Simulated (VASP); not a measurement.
CrSBr:

```
Br Cr S
1.0
     3.54046    0.00000    0.00000
     0.00000    4.75547    0.00000
     0.00000    0.00000    8.39404
Br Cr S
2 2 2
Direct
  0.50000 0.50000 0.33404
  0.00000 0.00000 0.66596
  0.00000 0.50000 0.12126
  0.50000 0.00000 0.87874
  0.00000 0.00000 0.07050
  0.50000 0.50000 0.92950
```

The cell is a database's computed one.

Base run:

```yaml
Program: VASP 6.6.1
Functional: PBE
Potentials_or_basis: VASP PAW PBE potentials, release 64 (Br, Cr_pv, S)
Cutoff: 520 eV
k_mesh: 6 × 5 × 3
Occupations: fermi-dirac, width 0.05 eV
Spin: collinear spin, ferromagnetic start
Starting_moments: "[0.0, 0.0, 3.0, 3.0, 0.0, 0.0] μB"
Hubbard_terms: Cr d U = 6 eV
```

Its results: band gap on the k mesh 1.01 eV, indirect (least direct gap 1.09 eV); pressure 5.2 GPa; net moment 6.00 μB per cell; site moments Br -0.08; Cr +3.26; S -0.22 μB; largest force 0.543 eV/Å.

**Question.** The run is repeated on the same cell with these changes: hubbard terms from Cr d U = 6 eV to Cr d U = 4 eV. What comes out?

**Answer.** Band gap on the k mesh 0.92 eV, indirect (least direct gap 1.01 eV); pressure 3.6 GPa; net moment 6.00 μB per cell; site moments Br -0.05; Cr +3.16; S -0.19 μB; largest force 0.338 eV/Å.

Caveats: an odd mesh through Γ misses points on the zone boundary, where band edges often lie; only a ferromagnetic start was run, and an antiferromagnetic order may lie lower in energy.

Timing: two timed runs behind this (PBE+U single point; inputs of 6 atoms) needed 7.5 min of wall time each, on one MPI rank of AMD EPYC 7571. Launch command: `mpirun -np 1 vasp_std > vasp.out`. The hosts were shared with other jobs.
